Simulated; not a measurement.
# InAg3: the change of pressure with volume ratio

Results calculated with an electronic-structure code, not measured. Plane-wave density functional theory, PAW datasets, Gaussian smearing 0.05 eV: equation of state, the given cell scaled in volume with shape and atoms relaxed at each volume.

The cell before it is scaled or strained (space group Pm-3m, No. 221):
```
InAg3
1.0
      4.2312     0.0000     0.0000
      0.0000     4.2312     0.0000
      0.0000     0.0000     4.2312
In Ag
1 3
Direct
  0.00000 0.00000 0.00000
  0.00000 0.50000 0.50000
  0.50000 0.00000 0.50000
  0.50000 0.50000 0.00000
```

Settings of every row: paw set soft_2; functional PBE; spin treatment none; moment partition spheres; spin axis none; wave cutoff 420 eV; k mesh 8x8x8; symmetry use detected.

Atom hubbard u: 0 on all atoms.

| row | volume ratio | V (Å³/atom) | pressure (GPa) | energy above given cell (meV per atom) |
| --- | --- | --- | --- | --- |
| 1 | 0.96 | 18.181 | 3.77 | 8.57 |
| 2 | 0.98 | 18.56 | 1.786 | 2.1 |
| 3 | 1 | 18.938 | ? | ? |
| 4 | 1.02 | 19.317 | -1.414 | 1.71 |
| 5 | 1.04 | 19.696 | -2.647 | 6.63 |

Question: what pressure should row 3 give?

Worked fit of pressure. Take u = (V_r/V)^(2/3) − 1 with V_r = 18.938 Å³ an atom, which is twice the finite (Eulerian) strain; such expansions in the strain, on which the Birch-Murnaghan equation of state is built, carry the rest volume and the bulk modulus. The shown rows have u = 0.02757, 0.01353, -0.01312, -0.02582. Least squares give pressure = 0.0639 + 119.351 × u + 550.8 × u² GPa; a straight line predicts inner rows, each left out in turn, worse (root mean square 0.23 against 0.017 GPa). The rows lie off it by -0.003, 0.006, -0.007, 0.004 (root mean square 0.0052 GPa). The pressure vanishes at u = -0.0005, or V = 18.95 Å³ an atom, and there the bulk modulus with shape and atoms relaxed is B = −V dP/dV = (2/3)(1 + u) dP/du = 79.1 GPa. The withheld row has u = 0, so the fit gives 0.0639 + 119.351 × (0) + 550.8 × (0)² = 0.064 GPa.

The calculation gave 0.063 GPa. The fit lies 0.001 GPa (1.6 % of the value, 0.016 % of the column's range) above it, one unit of the last digit.

The other values of row 3: energy above given cell 0 meV per atom.

Run times: 5 of the runs behind this (PBE single point; inputs of 4 atoms) took 1.1 to 9.4 s of wall time each (median 1.2 s), on 4 threads of Arm Neoverse V2. Launch command: `dft run input.yaml --threads 4 --pin off --max-ram 7168MiB --backend cpu --events-out ev --progress --plain --runs-dir out`. The hosts were shared with other jobs. The program was a development build.
